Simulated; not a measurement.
# Field gradients at the nuclei in Ti5Si3

The cell is a COD entry.

Space group P6_3/mcm (No. 193); a = 7.4650, c = 5.1620 Å, γ = 120.00°.

```
site  Wyckoff  site symmetry       x       y       z
 Ti1       4d            3.2  0.3333  0.6667  0.0000
 Ti5       6g            m2m  0.2300  0.0000  0.2500
  Si       6g            m2m  0.6000  0.0000  0.2500
```

One atom of each set is listed.

Method: Kohn–Sham DFT, PBE, plane waves and PAW, scalar-relativistic, 420 eV cutoff, Γ-centred 5×5×7 k-points, Fermi–Dirac smearing 0.02 eV.

Conventions: |V_zz| ≥ |V_yy| ≥ |V_xx|, η = (V_xx − V_yy)/V_zz, C_Q = eQV_zz/h.

⁴⁹Ti: I = 7/2, Q = 247.0 mb. Nuclear quadrupole moments: year-2017 set (Pyykkö).

```tsv
site	atoms	first shell	V_xx, V_yy, V_zz (10²¹ V/m²)	η	C_Q (MHz)
Ti1	4	2 Ti at 2.58 Å, 6 Si at 2.62 Å	0.78, 0.78, -1.56	0.00	-9.34
Ti5	6	5 Si at 2.60–2.88 Å, 10 Ti at 2.97–3.22 Å	1.62, 1.73, -3.35	0.03	-20.0
Si	6	9 Ti at 2.60–2.88 Å, 2 Si at 2.98 Å	-0.033, -3.75, 3.79	0.98	–
```

An axis of threefold or higher order runs through Ti1, so V_zz lies along it and η is zero.

Si has no stable isotope with a ground-state quadrupole moment in the table, so no C_Q is given.

The largest force is 1.2 eV/Å, so the atoms aren't at the calculated equilibrium and relaxing them would move these values. With no gap above 0.1 eV, as in a metal, the gradients converge slowly in k; expect changes of a tenth or more on a denser mesh. Where η is near 1 the sign of V_zz means little.

The run took 4 s of wall time (14 s of CPU time) and 1.1 GiB at its peak, on 4 threads of AMD EPYC 9R45 (Zen 5) (x86_64; 16 cores open to the job, memory cap 8.0 GiB, no GPU), a shared host with a load of 0.2 a core.
